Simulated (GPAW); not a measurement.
SiO2:

```
Si O
1.0
     4.23317    0.00000    0.00000
     0.00000    4.23317    0.00000
     0.00000    0.00000    2.69349
Si O
2 4
Direct
  0.00000 0.00000 0.00000
  0.50000 0.50000 0.50000
  0.80684 0.19316 0.50000
  0.30684 0.30684 0.00000
  0.19316 0.80684 0.50000
  0.69316 0.69316 0.00000
```

The cell comes from a database or a generator and needn't be the stable form of this composition.

| Quantity | Value |
| --- | --- |
| Program | GPAW 26.7.0 |
| Task | relaxation of cell and atoms |
| Functional | PBEsol |
| Dispersion | D3 |
| Potentials or basis | PAW data sets generated in the run's folder for this functional |
| Cutoff | 800 eV |
| Basis | pw |
| k mesh | 5 × 5 × 7 |
| Occupations | fermi-dirac, width 0.05 eV |
| Spin | no spin polarisation |

At the start: pressure -5.1 GPa; volume 8.04 Å³/atom.

Q: How do energy, volume and symmetry change on relaxing?

A: Over 8 steps the energy falls by 2.6 meV/atom and the volume is 7.89 Å³/atom (-2.0 %); space group P4_2/mnm (No. 136, to 0.05 Å).

The path:
```csv
step,energy change (eV),largest force (eV/Å),pressure (GPa),volume (Å³)
1,0.0000,0.0642,-5.14,48.27
2,-0.0028,0.0492,-4.67,48.18
3,-0.0143,0.0541,-0.08,47.37
4,-0.0146,0.0284,-0.04,47.37
5,-0.0150,0.0333,0.24,47.34
6,-0.0152,0.0435,0.27,47.33
7,-0.0157,0.0426,0.23,47.31
8,-0.0158,0.0193,0.10,47.32
```

Final structure:
```yaml
crystal:
  lattice:
    - [4.19519, 0.00000, 0.00000]
    - [0.00000, 4.19519, 0.00000]
    - [0.00000, 0.00000, 2.68848]
  atoms:
    - { symbol: Si, position: [0.00000, 0.00000, 0.00000] }
    - { symbol: Si, position: [0.50000, 0.50000, 0.50000] }
    - { symbol: O, position: [0.80568, 0.19432, 0.50000] }
    - { symbol: O, position: [0.30568, 0.30568, 0.00000] }
    - { symbol: O, position: [0.19432, 0.80568, 0.50000] }
    - { symbol: O, position: [0.69432, 0.69432, 0.00000] }
```

Caveat: the real-space grid changes only in steps as the cell moves.

Timing: the PBEsol+D3 cell relaxation behind this (6 atoms in its input) needed 9.7 min of wall time on one thread of Intel Xeon at 2.5 GHz (Skylake/Cascade Lake). The host was shared, so the time is rough.
